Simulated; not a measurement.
Crystal: Bi2Pd (Froodite).

```
Bi Pd
1.0
     6.37000   -2.12500    0.00000
     6.37000    2.12500    0.00000
    -1.23385    0.00000    5.52900
Bi Pd
4 2
Direct
  0.42400 0.42400 0.20400
  0.57600 0.57600 0.79600
  0.84400 0.84400 0.67900
  0.15600 0.15600 0.32100
  0.77400 0.77400 0.18000
  0.22600 0.22600 0.82000
```

```yaml
Program: an electronic-structure code
Task: relaxation of cell and atoms
Functional: PBEsol
Potentials_or_basis: built-in PAW
Cutoff: "420 eV (not typed: the program's choice for these potentials)"
k_mesh: 7 × 7 × 5
Occupations: fermi-dirac, width 0.05 eV
Spin: no spin polarisation
```

At the start: volume 24.95 Å³/atom.

Task: How do energy, volume and symmetry change on relaxing?

Result: It ends after 6 steps and the volume is 24.84 Å³/atom (-0.4 %); space group C2/m (No. 12, to 0.05 Å).

Step by step:
| step | energy change (eV) | largest force (eV/Å) | volume (Å³) |
| --- | --- | --- | --- |
| 1 | 0.0000 | 0.5064 | 149.68 |
| 2 | -0.0299 | 0.1690 | 147.20 |
| 3 | -0.0419 | 0.0271 | 149.39 |
| 4 | -0.0426 | 0.0261 | 148.86 |
| 5 | -0.0429 | 0.0088 | 149.02 |
| 6 | -0.0427 | 0.0088 | 149.02 |

Final structure:
```yaml
crystal:
  lattice:
    - [6.38152, -2.12031, -0.04567]
    - [6.38152, 2.12031, -0.04567]
    - [-1.27572, 0.00000, 5.51574]
  atoms:
    - { symbol: Bi, position: [0.42619, 0.42619, 0.20782] }
    - { symbol: Bi, position: [0.57381, 0.57381, 0.79218] }
    - { symbol: Bi, position: [0.84327, 0.84327, 0.68720] }
    - { symbol: Bi, position: [0.15673, 0.15673, 0.31280] }
    - { symbol: Pd, position: [0.77575, 0.77575, 0.16965] }
    - { symbol: Pd, position: [0.22425, 0.22425, 0.83035] }
```

Caveat: the plane-wave basis is chosen anew once the cell has moved, so the energies of steps on either side of that aren't comparable; the PAW data sets come from PBE, with cores solved anew for the run's functional, which leaves a small shift of forces and pressure.

Timing: a run of the PBEsol cell relaxation behind this (6 atoms in its input) took 2.5 min of wall time on one thread of Intel Xeon at 2.3 GHz, with a peak memory of 0.77 GiB. Command: `dft run input.yaml --threads 1 --pin off --max-ram 3584MiB --backend cpu --events-out ev --progress --plain --runs-dir out`. The host was shared with other jobs. The program was a development build.
